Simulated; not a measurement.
## Al4W (Cm): electronic heat capacity and spin susceptibility from the density of states

Theory: DFT PBE, scalar-relativistic, plane waves, PAW.

Settings: cutoff 420 eV, Γ-centred mesh 8×8×8 on the computed 15-atom cell, Gaussian smearing of 0.10 eV; no spin polarisation.

Relaxed cell: Cm, a = 5.280 Å, b = 17.822 Å, c = 5.242 Å, α = 90.00°, β = 100.00°, γ = 90.00°, 15 atoms in the primitive cell. Whether it is the stable form of this composition wasn't checked.

The density of states at the Fermi level is 5.763 states/eV in the cell of 15 atoms (3 formula units; both spins, tetrahedra on a 12×12×12 mesh).

Problem. What Sommerfeld coefficient and Pauli susceptibility does this give?

Solution. Per formula unit N(E_F) = 1.921 states/eV. γ = (π²/3) k_B² N(E_F) N_A = 2.357 mJ/(mol K²) per state/eV, so γ = 4.5 mJ/(mol K²), a mole of formula units. χ_P = μ_B² N(E_F) N_A = 3.23×10⁻⁵ emu/mol per state/eV gives 6.2×10⁻⁵ emu/mol. This is the bare band result: a measured γ of the same phase is as a rule larger by a factor 1 + λ from phonons and spin fluctuations, the spin part of χ is larger by the Stoner factor, and a measured χ also holds orbital and core terms. N(E_F) at one energy is sensitive to the mesh where the density of states has sharp peaks.

Spin-orbit coupling is left out, which matters for the bands of heavy elements.

Cost: 1 run of about 25 core-minutes, on Arm Neoverse V1 (shared hosts).